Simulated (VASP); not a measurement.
The system is FeAgO2.

```
Fe Ag O
1.0
     1.51955    0.87731    6.19667
    -1.51955    0.87731    6.19667
     0.00000   -1.75463    6.19667
Fe Ag O
1 1 2
Cartesian
  0.0000 0.0000 9.2950
  0.0000 0.0000 0.0000
  0.0000 0.0000 2.0672
  0.0000 0.0000 16.5228
```

Base run:

| Item | Value |
| --- | --- |
| Program | VASP 6.6.1 |
| Functional | LDA |
| Potentials or basis | VASP PAW LDA potentials, release 64 (Fe, Ag, O) |
| Cutoff | 520 eV |
| k mesh | 7 × 7 × 7 |
| Occupations | gaussian, width 0.05 eV |
| Spin | collinear spin, typed start |
| Starting moments | [5.0, 0.0, 0.0, 0.0] μB |
| Hubbard terms | Fe d U = 2.0 eV, J = 0.7 eV |

Its results: pressure -7.7 GPa; site moments Fe +4.02; Ag +0.09; O +0.32 μB; largest force 0.079 eV/Å.

Question: The run is repeated on the same cell with these changes: moments at the start from [5.0, 0.0, 0.0, 0.0] to [2.5, 0.0, 0.0, 0.0]; fixed moment from none to 2.5 μB. What comes out?

Answer: Pressure -17.3 GPa; site moments Fe +2.46; Ag +0.01; O -0.02 μB; largest force 0.976 eV/Å.

Caveats: a cell with one magnetic atom can't hold antiferromagnetic order, which such compounds often take; the total moment is fixed, so each spin has its own Fermi level (some runs).

Of two timed runs behind this (LDA+U single point; inputs of 4 atoms), the shorter took 11 min of wall time and the longer 14 min, on one MPI rank of Intel Xeon Platinum 8375C (Ice Lake). Launch command: `mpirun -np 1 vasp_std > vasp.out`. The hosts were shared, so the times are rough.
